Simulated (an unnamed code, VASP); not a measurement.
# BAs: VASP and the unnamed code over several settings

```
CELL_PARAMETERS angstrom
0.00000 2.41993 2.41993
2.41993 0.00000 2.41993
2.41993 2.41993 0.00000
ATOMIC_POSITIONS crystal
As 0.75000 0.75000 0.75000
B 0.00000 0.00000 0.00000
```

Change from the starting cell: volume scaled by 1.04.

Single points on this cell with VASP 6.6.1 and the unnamed code. Each row is one pair of runs. Alike in all rows: spin: off; k mesh: 10 × 10 × 10; smearing: fermi-dirac, width 0.05 eV; VASP's potentials, cutoff: VASP PAW PBE potentials, release 64 (As, B), 520 eV.

| level | unnamed code's potentials, cutoff | gap on the k mesh at the Fermi level (eV), VASP | gap on the k mesh at the Fermi level (eV), the unnamed code | least direct gap on the mesh (eV), VASP | least direct gap on the mesh (eV), the unnamed code | pressure (GPa), VASP | pressure (GPa), the unnamed code |
| --- | --- | --- | --- | --- | --- | --- | --- |
| PBE | unnamed-code PAW, 420 eV | 1.22 | 1.22 | 3.23 | 3.23 | -1.9 | -2.4 |
| PBE | PseudoDojo standard (PBE files), 1143 eV | 1.22 | 1.23 | 3.23 | 3.24 | -1.9 | -2.4 |
| r2SCAN | unnamed-code PAW, 500 eV | 1.41 | 1.41 | 3.40 | 3.40 | -4.4 | -4.6 |

Gap on the k mesh at the fermi level (eV): the two programs differ by at most 0.019; least direct gap on the mesh (eV): the two programs differ by at most 0.015; pressure (GPa): the two programs differ by at most 0.55.

Caveats: the PAW data sets were made with another functional, which shifts forces and pressure a little (VASP); the PAW data sets come from PBE, with cores solved anew for the run's functional, which leaves a small shift of forces and pressure (unnamed code).

Wall times: PBE single point in the unnamed code (2 runs), 1.2 to 2 s each on 1 to 2 threads; r2SCAN single point in the unnamed code, 4.8 s on one thread. They ran on various AMD EPYC and Intel Xeon processors. Each time covers all that its run computed. The hosts were shared, and the unnamed code was a development build.
